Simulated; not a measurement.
Crystal: HgTe (Coloradoite).

```xyz
2
Lattice="0.0000 3.2145 3.2145 3.2145 0.0000 3.2145 3.2145 3.2145 0.0000" Properties=species:S:1:pos:R:3 pbc="T T T"
Hg    0.0000    0.0000    0.0000
Te    4.8217    4.8217    4.8217
```

| Property | Result |
| --- | --- |
| Program | unnamed code |
| Task | relaxation of cell and atoms |
| Functional | RPBE |
| Potentials or basis | all-electron LAPW, scalar-relativistic |
| Basis error allowed | 0.001 eV/atom |
| k mesh | 7 × 7 × 7 |
| Occupations | fermi-dirac, width 0.05 eV |
| Spin | no spin polarisation |

At the start: volume 33.22 Å³/atom.

Question: Where does the relaxation end?

Answer: Over 5 steps the energy falls by 90.3 meV/atom and the volume is 38.58 Å³/atom (+16.1 %); space group F-43m (No. 216, to 0.05 Å).

The path:
```csv
step,energy change (eV),largest force (eV/Å),volume (Å³)
1,0.0000,0.0000,66.43
2,-0.1803,0.0000,76.63
3,-0.1806,0.0000,77.02
4,-0.1807,0.0000,77.16
5,-0.1807,0.0000,77.16
```

Final structure:
```
CELL_PARAMETERS angstrom
0.00000 3.37898 3.37898
3.37898 0.00000 3.37898
3.37898 3.37898 0.00000
ATOMIC_POSITIONS crystal
Hg 0.00000 0.00000 0.00000
Te 0.75000 0.75000 0.75000
```

Caveat: the volume moved by over 15 %; the volume moved by +16 % from the deposited cell, more than functionals usually miss.

Cost: the RPBE cell relaxation behind this (2 atoms in its input) took 1.9 min of wall time on one thread of Intel Xeon at 2.5 GHz (Skylake/Cascade Lake), with a peak memory of 0.36 GiB. The command was `dft run input.yaml --threads 1 --pin off --max-ram 3072MiB --backend cpu --events-out ev --progress --plain --runs-dir out`. The host was shared with other jobs. The program was a development build.
